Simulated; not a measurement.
# SrCd2As2: vibrations at Γ and dielectric response

How strongly does SrCd2As2, database structure screen an electric field, and what charges do its ions carry when they move? Which modes has it at Γ?

The runs shown are made with an electronic-structure code. Linear response, PAW datasets, plane waves. Spin-unpolarised throughout; all numbers are computed.

## Step 1: The system as given

The cell was relaxed beforehand with PBEsol.

The symmetry is P-3m1 (No. 164, trigonal); a = 4.435 Å, c = 7.330 Å in the conventional setting, 24.98 Å³ an atom. Near Sr stand 6 As at 3.14 Å; near Cd stand 4 As at 2.71–2.81 Å; near As stand 4 Cd at 2.71–2.81 Å and 3 Sr at 3.14 Å.

The structure in full:

```cif
data_structure
_symmetry_space_group_name_H-M 'P-3m1'
_symmetry_Int_Tables_number 164
_cell_length_a 4.4353
_cell_length_b 4.4353
_cell_length_c 7.3301
_cell_angle_alpha 90.000
_cell_angle_beta 90.000
_cell_angle_gamma 120.000
_cell_volume 124.88
loop_
_atom_site_label
_atom_site_type_symbol
_atom_site_symmetry_multiplicity
_atom_site_Wyckoff_symbol
_atom_site_fract_x
_atom_site_fract_y
_atom_site_fract_z
_atom_site_occupancy
Sr1 Sr 1 a 0.00000 0.00000 0.00000 1
Cd1 Cd 2 d 0.33333 0.66667 0.63207 1
As1 As 2 d 0.66667 0.33333 0.75126 1
```

## Step 2: Phonons at Γ with PBEsol

input.yaml

```yaml
crystal:
  lattice:
    - [4.4352674607, 0.0, 0.0]
    - [-2.2176337304, 3.8410542935, 0.0]
    - [0.0, 0.0, 7.3300687139]
  atoms:
    - { symbol: Sr, position: [0.0, 0.0, 0.0] }
    - { symbol: Cd, position: [0.3333333333, 0.6666666667, 0.6320661602] }
    - { symbol: Cd, position: [0.6666666667, 0.3333333333, 0.3679338398] }
    - { symbol: As, position: [0.6666666667, 0.3333333333, 0.751263098] }
    - { symbol: As, position: [0.3333333333, 0.6666666667, 0.248736902] }
kpoints:
  mp_grid: { grid: [6, 6, 4] }
hamiltonian:
  xc: pbesol
scf:
  occupations: { method: fixed }
phonons:
  method: dfpt
  dielectric: true
  qpoints: [[0, 0, 0]]
  rigid_motions: translations
```

On the command line:

```
$ dft run input.yaml --threads 4 --pin off --max-ram 5529MiB --backend cpu --events-out ev --progress --plain --runs-dir out
```

Log:

```text
Warning: RAYON_NUM_THREADS=4 ignored (pool sized by the plan → 4); use --threads N
Engine: dft, aarch64-unknown-linux-gnu
Pseudopotentials: kind: paw
Pseudopotential: Sr, paw, valence charge 10, recommended cutoff 420 eV (normal), Sr.paw
Pseudopotential: Cd, paw, valence charge 20, recommended cutoff 420 eV (normal), Cd.paw
Pseudopotential: As, paw, valence charge 15, recommended cutoff 420 eV (normal), As.paw
Functional definition: PBEsol
  exchange = pbesol_x
  correlation = pbesol_c
Crystal: 5 atoms, lattice volume = 124.876 Å³
Basis set: ecut = 420 eV, 2443 PW (Γ), exchange–correlation on 60×60×100 points (8 copies of the dense FFT grid, shifted against one another)
Bands: 48, of which v1, the nominal top of the filled ones, is band 40 counted from 1 (39 counted from 0)
Symmetry: 12 space group operations
k-points: 47 of 144 (irreducible under 2 space group operations, time reversal used)
Non-local potential: Sr, projectors of the file, l = 0: 3, l = 1: 2, l = 2: 2
Non-local potential: Cd, projectors of the file, l = 0: 3, l = 1: 2, l = 2: 2, l = 3: 1
Non-local potential: As, projectors of the file, l = 0: 2, l = 1: 2, l = 2: 3, l = 3: 1
PAW form: soft (Blöchl's): semilocal exchange-correlation on the pseudo side does not see the compensation charge
PAW frozen core: Sr, regenerated for the run's functional, and the local potential with it (the file was generated under x = pbe(κ = 0.804, μ = 0.2195149727645171), c = pbe(β = 0.06672455060314922))
PAW frozen core: Cd, regenerated for the run's functional, and the local potential with it (the file was generated under x = pbe(κ = 0.804, μ = 0.2195149727645171), c = pbe(β = 0.06672455060314922))
PAW frozen core: As, regenerated for the run's functional, and the local potential with it (the file was generated under x = pbe(κ = 0.804, μ = 0.2195149727645171), c = pbe(β = 0.06672455060314922))
PAW one-centre angular grid: Sr, 110 points (default); XC on 64 Gauss nodes
PAW one-centre angular grid: Cd, 590 points (default); XC on 64 Gauss nodes
PAW one-centre angular grid: As, 590 points (default); XC on 64 Gauss nodes
Initial density: superposition of atomic densities (neutral atoms: chi_scale 0, normalization atom), corrected by the library's trained network
Initial wavefunctions: pseudopotential atomic-orbital guess
Functional: x = pbesol(κ = 0.804, μ = 0.12345679012345678), c = pbesol(β = 0.046)
SCF iter   1: F=—  HF=-29489.515004 eV  |F-HF|=—  |Δ(HF+E_count)|=         —  Δρ=4.33e-3  dr2=4.12e-2  ethr=1.77e-3  ⟨swp⟩=5.0  Hψ=7543  notcnv=0  defer=212
preconditioner: auto → Resta (q_TF=auto, 2.533 Å⁻¹)  ε∞=4.3  [insulator: Δε(μ)=0.161 eV  Ē_g=11.900 eV  n_scr=34 (ndim 8)  ℏωp=21.5 eV  f_vac=0.042  ε∞_Penn≈4.3]
SCF iter   2: F=—  HF=-29489.508363 eV  |F-HF|=—  |Δ(HF+E_count)|=   6.64e-3  Δρ=1.68e-3  dr2=5.40e-3  ethr=5.15e-5  ⟨swp⟩=2.4  Hψ=3780  notcnv=0  defer=281
SCF iter   3: F=—  HF=-29489.507328 eV  |F-HF|=—  |Δ(HF+E_count)|=   1.03e-3  Δρ=6.55e-4  dr2=8.71e-4  ethr=6.75e-6  ⟨swp⟩=2.0  Hψ=2626  notcnv=0  defer=281
SCF iter   4: F=—  HF=-29489.507301 eV  |F-HF|=—  |Δ(HF+E_count)|=   2.68e-5  Δρ=1.88e-4  dr2=6.75e-5  ethr=1.09e-6  ⟨swp⟩=2.0  Hψ=3047  notcnv=0  defer=281
SCF iter   5: F=—  HF=-29489.507315 eV  |F-HF|=—  |Δ(HF+E_count)|=   1.40e-5  Δρ=8.97e-5  dr2=1.32e-5  ethr=8.44e-8  ⟨swp⟩=2.0  Hψ=3574  notcnv=0  defer=174
SCF iter   6: F=—  HF=-29489.507315 eV  |F-HF|=—  |Δ(HF+E_count)|=   6.65e-9  Δρ=2.30e-5  dr2=8.07e-7  ethr=1.65e-8  ⟨swp⟩=2.0  Hψ=3574  notcnv=0  defer=153
SCF iter   7: F=—  HF=-29489.507313 eV  |F-HF|=—  |Δ(HF+E_count)|=   2.41e-6  Δρ=8.61e-6  dr2=1.09e-7  ethr=1.01e-9  ⟨swp⟩=2.0  Hψ=3584  notcnv=0  defer=146
SCF iter   8: F=—  HF=-29489.507313 eV  |F-HF|=—  |Δ(HF+E_count)|=   6.24e-8  Δρ=3.06e-6  dr2=2.06e-8  ethr=1.36e-10  ⟨swp⟩=2.0  Hψ=3574  notcnv=0  defer=146
SCF iter   9: F=—  HF=-29489.507313 eV  |F-HF|=—  |Δ(HF+E_count)|=   1.22e-8  Δρ=6.53e-7  dr2=8.92e-10  ethr=2.57e-11  ⟨swp⟩=2.0  Hψ=2920  notcnv=0  defer=146
SCF iter  10: F=-29489.507313 eV  HF=-29489.507313 eV  |F-HF|=7.28e-12  |Δ(HF+E_count)|=  7.71e-10  Δρ=1.32e-7  dr2=2.45e-11  ethr=1.00e-12  ⟨swp⟩=15.7  Hψ=15752  notcnv=0
SCF 1 converged in 10 iterations: F = -29489.507313 eV  dr2 = 2.45e-11
DFPT response loops at Γ: preconditioner auto → Resta (q_TF=auto, 2.533 Å⁻¹)  ε∞=17.6 (no band partly filled); β = 1.00, the filter's whole step (`scf.mixing.beta` (0.50) is not read by the response loops at its default; to damp them type it under 1.00, their step now; it binds the ground state too); Broyden in place of MSR1
── the response to a field inside a basis, on 16×16×8 k-points: an SCF that follows is theirs, and a resumed run solves both again ──
Bands: 41, of which v1, the nominal top of the filled ones, is band 40 counted from 1 (39 counted from 0)
k-points: 544
Initial density: handed on by an earlier stage of this run
Initial wavefunctions: pseudopotential atomic-orbital guess (no wavefunctions were taken with the density)
Eigensolver: Dense (544 Hₖ)
SCF iter   1: F=—  HF=-29489.479338 eV  |F-HF|=—  |Δ(HF+E_count)|=         —  Δρ=3.09e-4  dr2=1.82e-4  ethr=1.00e-1
preconditioner: auto → Resta (q_TF=auto, 2.533 Å⁻¹)  ε∞=5.7  [insulator: Δε(μ)=0.208 eV  Ē_g=9.959 eV  n_scr=34 (ndim 8)  ℏωp=21.5 eV  f_vac=0.037  ε∞_Penn≈5.7]
SCF iter   2: F=—  HF=-29489.479309 eV  |F-HF|=—  |Δ(HF+E_count)|=   2.93e-5  Δρ=1.76e-4  dr2=5.34e-5  ethr=2.27e-7
SCF iter   3: F=—  HF=-29489.479303 eV  |F-HF|=—  |Δ(HF+E_count)|=   5.81e-6  Δρ=4.55e-5  dr2=3.83e-6  ethr=6.67e-8
SCF iter   4: F=—  HF=-29489.479302 eV  |F-HF|=—  |Δ(HF+E_count)|=   7.73e-7  Δρ=1.88e-5  dr2=5.25e-7  ethr=4.79e-9
SCF iter   5: F=-29489.479302 eV  HF=-29489.479302 eV  |F-HF|=2.65e-9  |Δ(HF+E_count)|=   2.85e-7  Δρ=5.73e-6  dr2=5.86e-8  ethr=6.57e-10
SCF 1 converged in 5 iterations: F = -29489.479302 eV  dr2 = 5.86e-8
── the response to a field inside a basis, on 16×16×8 k-points: an SCF that follows is theirs, and a resumed run solves both again ──
Eigensolver: Dense (544 Hₖ)
SCF iter   1: F=—  HF=-29489.479338 eV  |F-HF|=—  |Δ(HF+E_count)|=         —  Δρ=3.09e-4  dr2=1.82e-4  ethr=1.00e-1
SCF iter   2: F=—  HF=-29489.479309 eV  |F-HF|=—  |Δ(HF+E_count)|=   2.93e-5  Δρ=1.76e-4  dr2=5.34e-5  ethr=2.27e-7
SCF iter   3: F=—  HF=-29489.479303 eV  |F-HF|=—  |Δ(HF+E_count)|=   5.81e-6  Δρ=4.55e-5  dr2=3.83e-6  ethr=6.67e-8
SCF iter   4: F=—  HF=-29489.479302 eV  |F-HF|=—  |Δ(HF+E_count)|=   7.73e-7  Δρ=1.88e-5  dr2=5.25e-7  ethr=4.79e-9
SCF iter   5: F=-29489.479302 eV  HF=-29489.479302 eV  |F-HF|=2.65e-9  |Δ(HF+E_count)|=   2.85e-7  Δρ=5.73e-6  dr2=5.86e-8  ethr=6.57e-10
SCF 1 converged in 5 iterations: F = -29489.479302 eV  dr2 = 5.86e-8
── the response to a field inside a basis, on 12×12×6 k-points: an SCF that follows is theirs, and a resumed run solves both again ──
k-points: 234
Eigensolver: Dense (234 Hₖ)
SCF iter   1: F=—  HF=-29489.551816 eV  |F-HF|=—  |Δ(HF+E_count)|=         —  Δρ=5.70e-4  dr2=8.66e-4  ethr=1.00e-1
SCF iter   2: F=—  HF=-29489.551681 eV  |F-HF|=—  |Δ(HF+E_count)|=   1.35e-4  Δρ=3.39e-4  dr2=2.91e-4  ethr=1.08e-6
SCF iter   3: F=—  HF=-29489.551641 eV  |F-HF|=—  |Δ(HF+E_count)|=   4.00e-5  Δρ=8.67e-5  dr2=1.66e-5  ethr=3.64e-7
SCF iter   4: F=—  HF=-29489.551637 eV  |F-HF|=—  |Δ(HF+E_count)|=   4.56e-6  Δρ=4.09e-5  dr2=3.07e-6  ethr=2.07e-8
SCF iter   5: F=—  HF=-29489.551637 eV  |F-HF|=—  |Δ(HF+E_count)|=   4.16e-7  Δρ=8.29e-6  dr2=1.16e-7  ethr=3.84e-9
SCF iter   6: F=-29489.551637 eV  HF=-29489.551637 eV  |F-HF|=1.99e-9  |Δ(HF+E_count)|=   2.25e-8  Δρ=2.89e-6  dr2=9.49e-9  ethr=1.45e-10
SCF 1 converged in 6 iterations: F = -29489.551637 eV  dr2 = 9.49e-9
DFPT response loops at Γ: preconditioner auto → Resta (q_TF=auto, 2.533 Å⁻¹)  ε∞=16.7 (no band partly filled); β = 1.00, the filter's whole step (`scf.mixing.beta` (0.50) is not read by the response loops at its default; to damp them type it under 1.00, their step now; it binds the ground state too); Broyden in place of MSR1
WARN: field response: inside a basis, on 12×12×6 points, memory doesn't hold the 16×16×8 that were asked: take ε∞, Z* and everything formed from them with what they may err, as stated (eps_inf_uncertainty, zstar_uncertainty_e), and compare with field_mesh: kpoints on a denser kpoints.mp_grid
WARN: field response: ε∞ stands inside a basis, on 12×12×6 points; the force constants stand on the 6×6×4 k-mesh, whose period is 6.92 times the interband length at k = (0.0000, 0.0000, 0.0000), direct gap 0.194 eV, under 14: take them and everything formed from them as unconverged, and compare with a denser kpoints.mp_grid
SCF converged after 10 iterations
Free energy (F): -29489.507313 eV
Harris-Foulkes:  -29489.507313 eV  (|F-HF|=7.28e-12)
Internal energy: -29489.507313 eV  (E = F + TS)
E sigma→0 (E₀):  -29489.507313 eV
Fermi energy:    10.437391 eV
--- Per-component energies (eV) ---
  E_band       = -1457.173776
  E_kinetic    = 1463.096694
  E_local      = -12024.894353  (includes V_loc(G=0)·N_el)
  E_nonlocal   = -1061.334548
  E_hartree    = 5793.843726
  E_xc         = -681.552891
  E_vxc        = -764.309345  (∫ρ·V_xc dr)
  E_paw        = -14257.369904  (= ΣΔE_a)
  E_vpaw       = -657.419617  (= ΣTr[D̂ρ^β])
  E_aug_tail   = 0.000038  (compensation charges beyond the density's cutoff)
  E_ewald      = -8724.047199
  E_core_change = 2.751124  (= ΣΔE_core)
  E_smearing   = -0.000000  (= −TS)
  E_closure    = 0.000000  (closes the sum)
  Σ components = -29489.507313   (vs F -29489.507313, Δ=0.00e0)
--- Band table (eV; the first three rows and the last of 47) ---
  k-point 0: bands = ["-92.1170", "-92.1161", "-53.2131", "-53.2079", "-53.2079", "-53.2068", "-53.2025", "-53.2025", "-24.6906", "-24.5230", "-24.5230", "-24.5230", "-24.5230", "-24.5174", "-24.5174", "-24.5142", "-24.5142", "-24.5140", "-24.5140", "-6.8647", "-6.7104", "-6.7104", "-0.9881", "-0.3733", "1.5107", "1.5107", "1.5253", "1.5253", "1.8578", "1.8578", "1.9780", "2.1115", "2.1458", "2.1458", "5.5268", "9.1452", "9.1452", "10.2398", "10.4374", "10.4374", "10.6316", "11.0401", "12.7973", "13.2433", "13.2433", "14.3145", "14.3145", "15.0077"]
  k-point 1: bands = ["-92.1170", "-92.1161", "-53.2130", "-53.2079", "-53.2079", "-53.2068", "-53.2025", "-53.2025", "-24.6906", "-24.5231", "-24.5231", "-24.5230", "-24.5230", "-24.5174", "-24.5174", "-24.5142", "-24.5142", "-24.5141", "-24.5141", "-6.8660", "-6.7104", "-6.7104", "-0.8905", "-0.4505", "1.5077", "1.5077", "1.5283", "1.5283", "1.8607", "1.8607", "1.9380", "2.0125", "2.1424", "2.1424", "5.9108", "9.1816", "9.2807", "9.2807", "10.1782", "10.1782", "10.8478", "11.7052", "13.1567", "13.3269", "13.3269", "14.3870", "14.3870", "15.3806"]
  k-point 2: bands = ["-92.1170", "-92.1161", "-53.2131", "-53.2079", "-53.2079", "-53.2068", "-53.2025", "-53.2025", "-24.6906", "-24.5231", "-24.5231", "-24.5229", "-24.5229", "-24.5174", "-24.5173", "-24.5142", "-24.5142", "-24.5141", "-24.5141", "-6.8673", "-6.7104", "-6.7104", "-0.6744", "-0.6469", "1.5048", "1.5048", "1.5311", "1.5311", "1.8318", "1.8634", "1.8634", "1.9935", "2.1390", "2.1390", "6.3945", "8.4649", "9.5689", "9.5689", "9.7831", "9.7831", "10.8825", "11.9265", "13.3040", "13.3040", "14.4143", "14.5223", "14.9025", "14.9025"]
  k-point 46: bands = ["-92.1167", "-92.1164", "-53.2124", "-53.2113", "-53.2086", "-53.2040", "-53.2027", "-53.2020", "-24.6934", "-24.5231", "-24.5230", "-24.5229", "-24.5172", "-24.5172", "-24.5161", "-24.5142", "-24.5141", "-24.5140", "-24.5109", "-6.8632", "-6.8066", "-6.7689", "-0.3988", "-0.3607", "1.5857", "1.6587", "1.7208", "1.7700", "1.8147", "1.8601", "1.9155", "2.1035", "2.2681", "2.4843", "5.7888", "6.0964", "7.6142", "7.9184", "8.7345", "8.9078", "12.4184", "12.8801", "13.4013", "14.2342", "14.3179", "15.1627", "15.6147", "16.3176"]
--- Phonons (Γ-DFPT): 6 representative perturbations + reference, on 47 of 144 k-points (Σ response iterations 21) ---
  k mesh reduced under 2 symmetry operations, with k and −k counted as one. Each operation leaves every solved perturbation unchanged. A smaller set is not considered because the run solves the response to a homogeneous field
  ASR residual: 1.178e-4 → 0.000e0 eV/Å²; symmetrization residual: 5.255e-5 eV/Å²
  ASR residual per site (eV/Å²): 4.14e-5 1.18e-4 1.18e-4 5.85e-5 5.85e-5
  Γ frequencies (cm⁻¹): 0.00 0.00 0.00 59.70 59.70 96.89 97.33 97.33 128.63 144.00 160.88 160.88 162.19 168.24 168.24
  ε∞ (high-frequency dielectric tensor):
       16.742606    -0.000000     0.000000
       -0.000000    16.742606     0.000000
        0.000000     0.000000    13.216017
  ε⁰ (static dielectric tensor: ions relaxed, cell fixed):
       23.967726    -0.000000     0.000000
       -0.000000    23.967726     0.000000
        0.000000     0.000000    23.898172
  ε⁰ − ε∞ (ionic part):
        7.225120    -0.000000     0.000000
       -0.000000     7.225120     0.000000
        0.000000     0.000000    10.682156
  softest optical mode at Γ: 59.70 cm⁻¹; the repairs (sum rule, projections) moved no ω² at Γ by more than (1.77 cm⁻¹)²
  Born effective charges Z* (e; rows j = field, columns β = displacement):
    site 0:
         2.40854   -0.00000    0.00000
        -0.00000    2.40854    0.00000
         0.00000    0.00000    3.08568
    site 1:
         2.21436   -0.00000    0.00000
        -0.00000    2.21436    0.00000
         0.00000    0.00000    1.76150
    site 2:
         2.21436   -0.00000    0.00000
        -0.00000    2.21436    0.00000
         0.00000    0.00000    1.76150
    site 3:
        -3.41863    0.00000   -0.00000
         0.00000   -3.41863   -0.00000
        -0.00000   -0.00000   -3.30434
    site 4:
        -3.41863    0.00000   -0.00000
         0.00000   -3.41863   -0.00000
        -0.00000   -0.00000   -3.30434
  Z* charge neutrality: 5.403e-1 e pre-enforcement
  solved inside a basis spanned on kpoints, on 12×12×6 k-points transformed towards the longest dipole, which do not settle them: ε∞ is read to err by 4.4e0, Z* by 1.0e0 e (field_mesh: kpoints solves on kpoints); Z* is corrected for what the basis lacks
  optical modes at Γ without the LO–TO term, one row a degenerate level:
      ω (cm⁻¹)  modes    IR ((D/Å)²/amu)
         59.70      2             0.0000
         96.89      1             0.0000
         97.33      2             0.2432
        128.63      1             9.7277
        144.00      1             0.7774
        160.88      2            21.2322
        162.19      1             0.0000
        168.24      2             0.0000
  optical modes at Γ + LO–TO along q̂ = [1.0000, 0.0000, 0.0000]:
      ω (cm⁻¹)  modes    IR ((D/Å)²/amu)
         59.70      2             0.0000
         96.89      1             0.0000
         97.33      1             0.1216
         97.71      1             0.0439
        128.63      1             9.7277
        144.00      1             0.7774
        160.88      1            10.6161
        162.19      1             0.0000
        168.24      2             0.0000
        191.73      1            10.6938
  optical modes at Γ + LO–TO along q̂ = [0.0000, 1.0000, 0.0000]:
      ω (cm⁻¹)  modes    IR ((D/Å)²/amu)
         59.70      2             0.0000
         96.89      1             0.0000
         97.33      1             0.1216
         97.71      1             0.0439
        128.63      1             9.7277
        144.00      1             0.7774
        160.88      1            10.6161
        162.19      1             0.0000
        168.24      2             0.0000
        191.73      1            10.6938
  optical modes at Γ + LO–TO along q̂ = [0.0000, 0.0000, 1.0000]:
      ω (cm⁻¹)  modes    IR ((D/Å)²/amu)
         59.70      2             0.0000
         96.89      1             0.0000
         97.33      2             0.2432
        142.50      1             0.1219
        160.88      2            21.2322
        162.19      1             0.0000
        168.24      2             0.0000
        174.79      1            10.3832
--- Phonons (arbitrary-q DFPT): 1 explicit q-point ---
  q = [0, 0, 0] (of the zone-centre solve; hermiticity 1.01e-5, symmetrization 5.68e-6): -0.00 0.00 0.00 59.70 59.70 96.89 97.33 97.33 128.63 144.00 160.88 160.88 162.19 168.24 168.24
  sum rule: each row above includes the acoustic sum rule's correction from the zone centre's row sums; it moved no ω² by more than (0.53 cm⁻¹)²
```

Wall time 6 min (4 threads of Arm Neoverse V2, shared host); peak memory 4.8 GiB.

ε∞ along the axes: 16.74, 16.74, 13.22. Mean Born charges: Sr +2.63, Cd +2.06, As -3.38 e.

The program warns that the k mesh is too coarse for part of the response (see the log: field response or force constants), so values formed from that part, frequencies included, are not converged.

Optical modes without the LO–TO term:

```csv
frequency (cm⁻¹),modes,IR strength ((D/Å)²/amu),IR active
60,2,0.00,no
97,1,0.00,no
97,2,0.24,yes
129,1,9.73,yes
144,1,0.78,yes
161,2,21.23,yes
162,1,0.00,no
168,2,0.00,no
```

```
IR line (cm⁻¹)  relative intensity
            97                   1
           129                  46
           144                   4
           161                 100
```

(Continued in part 2 of 2.)
